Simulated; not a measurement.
Eu, single run

Input:

```yaml
crystal:
  lattice:
    - [-2.30956565, 2.30956565, 2.30956565]
    - [2.30956565, -2.30956565, 2.30956565]
    - [4.6191313, 4.6191313, -4.6191313]
  atoms:
    - { symbol: Eu, position: [0.0, 0.0, 0.0], spin: 7.3 }
    - { symbol: Eu, position: [0.0, 0.0, 0.5], spin: 7.3 }
kpoints:
  mp_grid: { grid: [6, 6, 3], shift: [0, 0, 0] }
magnetization:
  spin_polarized: true
scf:
  occupations: { method: fermi_dirac, width: 1.0 }
  max_iter: 50
hamiltonian:
  pseudopotentials: { kind: paw }
  xc: r2scan
basis:
  ecutwfc: 500
output:
  forces: true
  stress: true
  eigenvalues: true
```

Launch command:

```bash
dft run input.yaml --threads 1 --pin off --max-ram 2560MiB --backend cpu --events-out ev --progress --plain --runs-dir out
```

Origin of the cell: a database entry, scaled a little.

Output (shortened):

```
Warning: where an SCF of this run starts from atoms to list the orders of its open shells, Eu (sites 0, 1, from 0) starts with 6.32 μB on its 4f shell and 0.68 μB on its 5d shell, in the plac […]
band count auto-derived: 48 (N_el = 34.0; filled up to band 17; 30 by the electrons, moments and atoms)
Pseudopotentials: kind: paw
Pseudopotential: Eu, paw, valence charge 17, recommended cutoff 500 eV (meta_gga), Eu.paw
Functional definition: r2SCAN
  exchange = r2scan_x(k0 = k0, k1 = k1, a1 = a1)
  correlation = r2scan_c
Crystal: 2 atoms, lattice volume = 98.556 Å³
Basis set: ecut = 500 eV, 2501 PW (Γ), exchange–correlation on 120×120×240 points (64 copies of the dense FFT grid, shifted against one another)
Bands: 48, of which v1, the nominal top of the filled ones, is band 17 counted from 1 (16 counted from 0)
Symmetry: 16 space group operations
[… 8 lines left out …]
Starting moments: Σ|m| = 14.6 μB on 2 of 2 sites
Functional: x = r2scan, c = r2scan; τ floored in thin density (d = 2e-4 eV/Å³)
SCF iter   1: F=—  HF=-17566.378534 eV  Δρ=1.66e-2  dr2=2.52e-1  dr2_τ=3.88e-3  dr2_m=1.64e-1  M=13.498 μB ∫|m|=13.498 μB
SCF iter   2: F=—  HF=-17566.763805 eV  Δρ=5.34e-3  dr2=3.89e-2  dr2_τ=2.84e-3  dr2_m=1.09e-2  M=13.317 μB ∫|m|=13.317 μB  κ⁻¹=1.0e0(r=1)
SCF iter   3: F=—  HF=-17566.805682 eV  Δρ=2.38e-3  dr2=1.70e-2  dr2_τ=4.01e-4  dr2_m=2.14e-4  M=13.273 μB ∫|m|=13.273 μB  κ⁻¹=4.9e-2(r=2)
SCF iter   4: F=—  HF=-17566.868421 eV  Δρ=1.78e-3  dr2=7.31e-3  dr2_τ=1.62e-4  dr2_m=5.68e-4  M=13.262 μB ∫|m|=13.262 μB  κ⁻¹=2.7e-3(r=3)
[… 7 lines left out …]
SCF iter  12: F=—  HF=-17566.936667 eV  Δρ=5.32e-6  dr2=2.56e-8  dr2_τ=1.21e-9  dr2_m=1.18e-8  M=13.286 μB ∫|m|=13.286 μB  κ⁻¹=1.1e-5(r=8)
SCF iter  13: F=—  HF=-17566.936667 eV  Δρ=9.32e-6  dr2=1.00e-7  dr2_τ=1.10e-9  dr2_m=1.14e-8  M=13.286 μB ∫|m|=13.286 μB  κ⁻¹=2.1e-6(r=8)
SCF iter  14: F=—  HF=-17566.936666 eV  Δρ=1.69e-6  dr2=4.27e-9  dr2_τ=5.43e-10  dr2_m=4.80e-10  M=13.286 μB ∫|m|=13.286 μB  κ⁻¹=1.9e-7(r=8)
SCF iter  15: F=-17566.936666 eV  HF=-17566.936666 eV  Δρ=1.87e-6  dr2=8.81e-9  dr2_τ=5.14e-11  dr2_m=5.57e-11  M=13.286 μB ∫|m|=13.286 μB
SCF 1 converged in 15 iterations: F = -17566.936666 eV  dr2 = 8.81e-9
this state was not tested for a lower state beside it, because the mixer in use, unlike msr1, does not test its closes by its own steps (another_mixer; see scf.mixing.algorithm and scf.lower_state_search)
SCF converged after 15 iterations
Magnetization: 13.2862 μB (23.6431 up, 10.3569 down)
Absolute magnetization: 13.2862 μB (∫|ρ↑−ρ↓|)
Spin contamination: 0.4721 ħ² per cell (⟨S²⟩ above its minimum at these occupations)
Per-site moments (μB) at R_I (Å): [(6.455998, 1.650118), (6.455998, 1.650118)]
[… 21 lines left out …]
  Σ components = -17566.936666   (vs F -17566.936666, Δ=0.00e0)
--- Forces (eV/Å), atoms counted from 1 ---
  atom   1  Eu     0.000000     0.000000    -0.000000
  atom   2  Eu     0.000000     0.000000    -0.000000
  max |Σ_I F_I| component: 0.0 eV/Å
--- Stress (GPa, compression-positive) ---
       -1.029239      -0.000000       0.000000
       -0.000000      -1.029239       0.000000
        0.000000       0.000000      -1.029239
  P = ⅓ Tr σ = -1.0292 GPa (-10.292 kbar)
```

Task: Why shouldn't this run be trusted?

Result: It holds a smearing of electronvolts: `scf.occupations` typed as { method: fermi_dirac, width: 1.0 }. The calculation finished and met its thresholds. Its numbers aren't properties of the system.

It ran for 24 s of wall time on 1 CPU thread(s) of a shared host, from the program's own first density.
